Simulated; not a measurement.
# Calculated Sr-87 nuclear quadrupole resonance for Sr2Si

Cell: a COD entry whose atoms were relaxed with PBE, the cell held.

Space group Pnma (No. 62); a = 8.1300, b = 5.1600, c = 9.5400 Å.

```csv
site,Wyckoff,site symmetry,x,y,z
Sr1,4c,.m.,0.8493,0.2500,0.0781
Sr5,4c,.m.,0.9807,0.2500,0.6740
Si,4c,.m.,0.2465,0.2500,0.1016
```

One atom of each set is listed.

Computed with an electronic-structure code: DFT, PBE, plane waves and PAW (field gradients read without the response of the frozen cores, which leaves them typically 4 to 6 % off), scalar-relativistic, 420 eV cutoff, Γ-centred 4×6×3 k-points, Fermi–Dirac smearing 0.02 eV.

Sr-87: I = 9/2, Q = 305.0 mb (year-2017 value). Static lattice, zero field.

Question: Predict the zero-field Sr-87 lines of each site.

Answer: For I = 9/2 and η = 0 the lines are |C_Q|/24 times 1, 2, 3 and 4; η shifts the lowest up most.

| site | atoms | V_zz (10²¹ V/m²) | C_Q (MHz) | η | line frequencies (MHz) |
| --- | --- | --- | --- | --- | --- |
| Sr1 | 4 | 2.69 | 19.8 | 0.17 | 1.02, 1.60, 2.47, 3.30 |
| Sr5 | 4 | 2.20 | 16.2 | 0.56 | 1.28, 1.63, 1.90, 2.63 |

Without spin–orbit coupling (the program notes it for Sr) the gradients can shift by some per cent, and by up to a factor of two, as the program warns. With a gap of 0.4 eV on this mesh, the gradients can still move by some per cent as the k-mesh gets denser.

The run behind this (12 atoms in its input) took 43 s (wall time) on one thread of AMD EPYC 9R14 (Zen 4), with a peak memory of 0.87 GiB. The command was `dft run input.yaml --threads 1 --pin off --max-ram 3072MiB --backend cpu --events-out ev --progress --plain --runs-dir out`. The host was shared, and the program was a development build.
